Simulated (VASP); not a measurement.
Crystal: RbAu.

```
Rb Au
1.0
     4.09800    0.00000    0.00000
     0.00000    4.09800    0.00000
     0.00000    0.00000    4.09800
Rb Au
1 1
Cartesian
  2.0490 2.0490 2.0490
  0.0000 0.0000 0.0000
```

- Program: VASP 6.6.1
- Task: relaxation of cell and atoms
- Functional: PBEsol
- Potentials or basis: VASP PAW PBE potentials, release 64 (Rb_sv, Au)
- Cutoff: 600 eV
- k mesh: 10 × 10 × 10
- Occupations: gaussian, width 0.01 eV
- Spin: no spin polarisation

At the start: pressure -0.7 GPa; volume 34.41 Å³/atom.

Q: Where does the relaxation end?

A: Over 4 steps the energy falls by 4.2 meV/atom and the volume is 32.68 Å³/atom (-5.0 %); space group Pm-3m (No. 221, to 0.05 Å).

Step by step:
| step | energy change (eV) | largest force (eV/Å) | pressure (GPa) | volume (Å³) |
| --- | --- | --- | --- | --- |
| 1 | 0.0000 | 0.0000 | -0.74 | 68.82 |
| 2 | -0.0058 | 0.0000 | -0.43 | 67.25 |
| 3 | -0.0084 | 0.0000 | -0.04 | 65.53 |
| 4 | -0.0084 | 0.0000 | 0.00 | 65.36 |

Final structure:
```
Rb Au
1.0
     4.02804    0.00000    0.00000
     0.00000    4.02804    0.00000
     0.00000    0.00000    4.02804
Rb Au
1 1
Direct
  0.50000 0.50000 0.50000
  0.00000 0.00000 0.00000
```

Caveat: the PAW data sets were made with another functional, which shifts forces and pressure a little.

Time and hardware: the PBEsol cell relaxation behind this (2 atoms in its input) took 95 s (wall time) on one MPI rank of AMD EPYC 9R45 (Zen 5). The command was `mpirun -np 1 vasp_std > vasp.out`. The host was shared with other jobs.
